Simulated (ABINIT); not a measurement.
# InRh (Pm-3m) in ABINIT: equation of state

Aim: energy against volume of InRh in PBE, for its equilibrium volume and stiffness.

Program: ABINIT 10.8.3 (patched build). These are calculated values, not measurements. Logs are shortened: lines on timing, memory, paths and dates and some standing lists are left out, and cuts for length are marked. The log counts tension as positive stress, the text compression.

### 1 The structure

Symmetry: Pm-3m, No. 221, cubic system. The conventional cell has a = 3.196 Å, b = 3.196 Å, c = 3.196 Å, α = 90.00°, β = 90.00°, γ = 90.00°. In (site symmetry m-3m) is surrounded by 8 Rh at 2.77 Å. Rh (site symmetry m-3m) has 8 In at 2.77 Å as nearest neighbours.

### 2 Equation of state, PBE

Input file run.abi:

```
ndtset 7
getwfk -1
scalecart1 3*0.9795861087
scalecart2 3*0.9864848297
scalecart3 3*0.9932883884
scalecart4 3*1.0000000000
scalecart5 3*1.0066227096
scalecart6 3*1.0131594038
scalecart7 3*1.0196128224

pp_dirpath "./"
pseudos "In.GGA_PBE-JTH.xml, Rh.GGA_PBE-JTH.xml"

acell 3*1.0 Angstrom
rprim
     3.1960000000     0.0000000000     0.0000000000
     0.0000000000     3.1960000000     0.0000000000
     0.0000000000     0.0000000000     3.1960000000
ntypat 2
znucl 49 45
natom 2
typat 1 2
xred
     0.5000000000     0.5000000000     0.5000000000
     0.0000000000     0.0000000000     0.0000000000

ecut 22.0
pawecutdg 44.0

kptopt 1
ngkpt 8 8 8
nshiftk 1
shiftk 0.0 0.0 0.0

ixc 11

nband 19
occopt 3
tsmear 0.00183747

nstep 100
tolvrs 1.0e-9

iomode 3
prtwf 1
prtden 0
prteig 0
prtebands 0
enunit 1
```

Potentials or basis: JTH PAW PBE v2.0.

Launch:

```
abinit run.abi > log 2>&1
```

run.abo:

```text
.Version 10.8.3 of ABINIT
 DATASET    1 : space group Pm -3 m (#221); Bravais cP (primitive cubic)
================================================================================
 Values of the parameters that define the memory need for DATASET  1.
     intxc =       0    ionmov =       0      iscf =      17    lmnmax =      18
     lnmax =       6     mgfft =      27  mpssoang =       3    mqgrid =    3001
     natom =       2  nloc_mem =       2    nspden =       1   nspinor =       1
    nsppol =       1      nsym =      48    n1xccc =       1    ntypat =       2
    occopt =       3   xclevel =       2
       mpw =        1028          nfft =       19683          nkpt =          35
 PAW method is used; the additional fine FFT grid is defined by:
   mgfftf=        36    nfftf =     46656
================================================================================
================================================================================
[... 71 lines left out ...]
 DATASET    7 : space group Pm -3 m (#221); Bravais cP (primitive cubic)
================================================================================
 Values of the parameters that define the memory need for DATASET  7.
     intxc =       0    ionmov =       0      iscf =      17    lmnmax =      18
     lnmax =       6     mgfft =      30  mpssoang =       3    mqgrid =    3001
     natom =       2  nloc_mem =       2    nspden =       1   nspinor =       1
    nsppol =       1      nsym =      48    n1xccc =       1    ntypat =       2
    occopt =       3   xclevel =       2
       mpw =        1166          nfft =       27000          nkpt =          35
 PAW method is used; the additional fine FFT grid is defined by:
   mgfftf=        40    nfftf =     64000
================================================================================
================================================================================

--------------------------------------------------------------------------------
------------- Echo of variables that govern the present computation ------------
--------------------------------------------------------------------------------
 -outvars: echo values of preprocessed input variables --------
            acell      1.8897261259E+00  1.8897261259E+00  1.8897261259E+00 Bohr
              amu      1.14820000E+02  1.02905500E+02
             ecut      2.20000000E+01 Hartree
           enunit           1
           getwfk          -1
              ixc          11
           jdtset        1    2    3    4    5    6    7
         kptrlatt        8    0    0      0    8    0      0    0    8
          kptrlen1     4.73301894E+01
          kptrlen2     4.76635116E+01
          kptrlen3     4.79922359E+01
          kptrlen4     4.83165176E+01
          kptrlen5     4.86365039E+01
          kptrlen6     4.89523342E+01
          kptrlen7     4.92641409E+01
            natom           2
            nband          19
           ndtset           7
            ngfft1         27      27      27
            ngfft2         27      27      27
            ngfft3         27      27      27
            ngfft4         27      27      27
            ngfft5         27      27      27
            ngfft6         27      27      27
            ngfft7         30      30      30
          ngfftdg1         36      36      36
          ngfftdg2         36      36      36
          ngfftdg3         36      36      36
          ngfftdg4         40      40      40
          ngfftdg5         40      40      40
          ngfftdg6         40      40      40
          ngfftdg7         40      40      40
             nkpt          35
            nstep         100
             nsym          48
           ntypat           2
           occopt           3
        pawecutdg      4.40000000E+01 Hartree
         pawxcdev           0
           prtden           0
        prtebands           0
           prteig           0
            rprim1     3.1307572034E+00  0.0000000000E+00  0.0000000000E+00
                       0.0000000000E+00  3.1307572034E+00  0.0000000000E+00
                       0.0000000000E+00  0.0000000000E+00  3.1307572034E+00
            rprim2     3.1528055157E+00  0.0000000000E+00  0.0000000000E+00
                       0.0000000000E+00  3.1528055157E+00  0.0000000000E+00
                       0.0000000000E+00  0.0000000000E+00  3.1528055157E+00
            rprim3     3.1745496893E+00  0.0000000000E+00  0.0000000000E+00
                       0.0000000000E+00  3.1745496893E+00  0.0000000000E+00
                       0.0000000000E+00  0.0000000000E+00  3.1745496893E+00
            rprim4     3.1960000000E+00  0.0000000000E+00  0.0000000000E+00
                       0.0000000000E+00  3.1960000000E+00  0.0000000000E+00
                       0.0000000000E+00  0.0000000000E+00  3.1960000000E+00
            rprim5     3.2171661799E+00  0.0000000000E+00  0.0000000000E+00
                       0.0000000000E+00  3.2171661799E+00  0.0000000000E+00
                       0.0000000000E+00  0.0000000000E+00  3.2171661799E+00
            rprim6     3.2380574545E+00  0.0000000000E+00  0.0000000000E+00
                       0.0000000000E+00  3.2380574545E+00  0.0000000000E+00
                       0.0000000000E+00  0.0000000000E+00  3.2380574545E+00
            rprim7     3.2586825804E+00  0.0000000000E+00  0.0000000000E+00
                       0.0000000000E+00  3.2586825804E+00  0.0000000000E+00
                       0.0000000000E+00  0.0000000000E+00  3.2586825804E+00
          spgroup         221
           tolvrs      1.00000000E-09
           tsmear      1.83747000E-03 Hartree
            typat      1  2
           useylm           1
           xangst1     1.5653786017E+00  1.5653786017E+00  1.5653786017E+00
                       0.0000000000E+00  0.0000000000E+00  0.0000000000E+00
           xangst2     1.5764027579E+00  1.5764027579E+00  1.5764027579E+00
                       0.0000000000E+00  0.0000000000E+00  0.0000000000E+00
           xangst3     1.5872748447E+00  1.5872748447E+00  1.5872748447E+00
                       0.0000000000E+00  0.0000000000E+00  0.0000000000E+00
           xangst4     1.5980000000E+00  1.5980000000E+00  1.5980000000E+00
                       0.0000000000E+00  0.0000000000E+00  0.0000000000E+00
           xangst5     1.6085830899E+00  1.6085830899E+00  1.6085830899E+00
                       0.0000000000E+00  0.0000000000E+00  0.0000000000E+00
           xangst6     1.6190287273E+00  1.6190287273E+00  1.6190287273E+00
                       0.0000000000E+00  0.0000000000E+00  0.0000000000E+00
           xangst7     1.6293412902E+00  1.6293412902E+00  1.6293412902E+00
                       0.0000000000E+00  0.0000000000E+00  0.0000000000E+00
            xcart1     2.9581368406E+00  2.9581368406E+00  2.9581368406E+00
                       0.0000000000E+00  0.0000000000E+00  0.0000000000E+00
            xcart2     2.9789694765E+00  2.9789694765E+00  2.9789694765E+00
                       0.0000000000E+00  0.0000000000E+00  0.0000000000E+00
            xcart3     2.9995147430E+00  2.9995147430E+00  2.9995147430E+00
                       0.0000000000E+00  0.0000000000E+00  0.0000000000E+00
            xcart4     3.0197823492E+00  3.0197823492E+00  3.0197823492E+00
                       0.0000000000E+00  0.0000000000E+00  0.0000000000E+00
            xcart5     3.0397814908E+00  3.0397814908E+00  3.0397814908E+00
                       0.0000000000E+00  0.0000000000E+00  0.0000000000E+00
            xcart6     3.0595208845E+00  3.0595208845E+00  3.0595208845E+00
                       0.0000000000E+00  0.0000000000E+00  0.0000000000E+00
            xcart7     3.0790088041E+00  3.0790088041E+00  3.0790088041E+00
                       0.0000000000E+00  0.0000000000E+00  0.0000000000E+00
             xred      5.0000000000E-01  5.0000000000E-01  5.0000000000E-01
                       0.0000000000E+00  0.0000000000E+00  0.0000000000E+00
            znucl       49.00000   45.00000

================================================================================

 chkinp: Checking input parameters for consistency, jdtset=   1.

 chkinp: Checking input parameters for consistency, jdtset=   2.
[... 40 lines left out ...]
 getcut: wavevector=  0.0000  0.0000  0.0000  ngfft=  36  36  36
         ecut(hartree)=     44.000   => boxcut(ratio)=   2.03781

--- Pseudopotential description ------------------------------------------------
- pspini: atom type   1  psp file is ./In.GGA_PBE-JTH.xml
 Pseudopotential format is: paw10
 basis_size (lnmax)=  6 (lmn_size= 18), orbitals=   0   0   1   1   2   2
 Spheres core radius: rc_sph= 2.50644782
 Shapefunction is BESSEL type: shapef(r,l)=aa(1,l)*jl(q(1,l)*r)+aa(2,l)*jl(q(2,l)*r)
 Radius for shape functions =  1.40569481
 Compensation charge density is not taken into account in XC energy/potential

- pspini: atom type   2  psp file is ./Rh.GGA_PBE-JTH.xml
 Pseudopotential format is: paw10
 basis_size (lnmax)=  6 (lmn_size= 18), orbitals=   0   0   1   1   2   2
 Spheres core radius: rc_sph= 2.21251062
 Shapefunction is SIN type: shapef(r)=[sin(pi*r/rshp)/(pi*r/rshp)]**2
 Radius for shape functions =  2.00372819
 Compensation charge density is not taken into account in XC energy/potential

   1.42998056E+03                                ecore*ucvol(ha*bohr**3)
--------------------------------------------------------------------------------

[... 1264 lines left out ...]
-Cartesian components of stress tensor (GPa)         [Pressure= -3.0449E+00 GPa]
- sigma(1 1)=  3.04486665E+00  sigma(3 2)=  0.00000000E+00
- sigma(2 2)=  3.04486665E+00  sigma(3 1)=  0.00000000E+00
- sigma(3 3)=  3.04486665E+00  sigma(2 1)=  0.00000000E+00

== END DATASET(S) ==============================================================
================================================================================

 -outvars: echo values of variables after computation  --------
            acell      1.8897261259E+00  1.8897261259E+00  1.8897261259E+00 Bohr
           etotal1    -1.6948149337E+02
           etotal2    -1.6948402539E+02
           etotal3    -1.6948586832E+02
           etotal4    -1.6948713342E+02
           etotal5    -1.6948782088E+02
           etotal6    -1.6948801482E+02
           etotal7    -1.6948777453E+02
            fcart1    -0.0000000000E+00 -0.0000000000E+00 -0.0000000000E+00
                      -0.0000000000E+00 -0.0000000000E+00 -0.0000000000E+00
            fcart2    -0.0000000000E+00 -0.0000000000E+00 -0.0000000000E+00
                      -0.0000000000E+00 -0.0000000000E+00 -0.0000000000E+00
            fcart3    -0.0000000000E+00 -0.0000000000E+00 -0.0000000000E+00
                      -0.0000000000E+00 -0.0000000000E+00 -0.0000000000E+00
            fcart4    -0.0000000000E+00 -0.0000000000E+00 -0.0000000000E+00
                      -0.0000000000E+00 -0.0000000000E+00 -0.0000000000E+00
            fcart5    -0.0000000000E+00 -0.0000000000E+00 -0.0000000000E+00
                      -0.0000000000E+00 -0.0000000000E+00 -0.0000000000E+00
[... 38 lines left out ...]
                       0.0000000000E+00  0.0000000000E+00  0.0000000000E+00
           xangst1     1.5653786017E+00  1.5653786017E+00  1.5653786017E+00
                       0.0000000000E+00  0.0000000000E+00  0.0000000000E+00
           xangst2     1.5764027579E+00  1.5764027579E+00  1.5764027579E+00
                       0.0000000000E+00  0.0000000000E+00  0.0000000000E+00
           xangst3     1.5872748447E+00  1.5872748447E+00  1.5872748447E+00
                       0.0000000000E+00  0.0000000000E+00  0.0000000000E+00
           xangst4     1.5980000000E+00  1.5980000000E+00  1.5980000000E+00
                       0.0000000000E+00  0.0000000000E+00  0.0000000000E+00
           xangst5     1.6085830899E+00  1.6085830899E+00  1.6085830899E+00
                       0.0000000000E+00  0.0000000000E+00  0.0000000000E+00
           xangst6     1.6190287273E+00  1.6190287273E+00  1.6190287273E+00
                       0.0000000000E+00  0.0000000000E+00  0.0000000000E+00
           xangst7     1.6293412902E+00  1.6293412902E+00  1.6293412902E+00
                       0.0000000000E+00  0.0000000000E+00  0.0000000000E+00
             xred      5.0000000000E-01  5.0000000000E-01  5.0000000000E-01
                       0.0000000000E+00  0.0000000000E+00  0.0000000000E+00
 Calculation completed.
```

Run time: 2.7 min. Hardware: 1 thread of Arm Neoverse V1, shared host; peak memory 0.15 GiB.

Results:

- Equilibrium volume: 16.95 Å³/atom
- Bulk modulus: 157 GPa
- Pressure derivative of the bulk modulus: 4.2

Energy against volume, from the lowest point:
| volume (Å³/atom) | energy (meV/atom) |
| --- | --- |
| 15.343 | 88.73 |
| 15.670 | 54.28 |
| 15.996 | 29.20 |
| 16.323 | 11.99 |
| 16.649 | 2.64 |
| 16.976 | 0.00 |
| 17.302 | 3.27 |

Caveat: pressures at fixed basis lie under the slope of the energies.
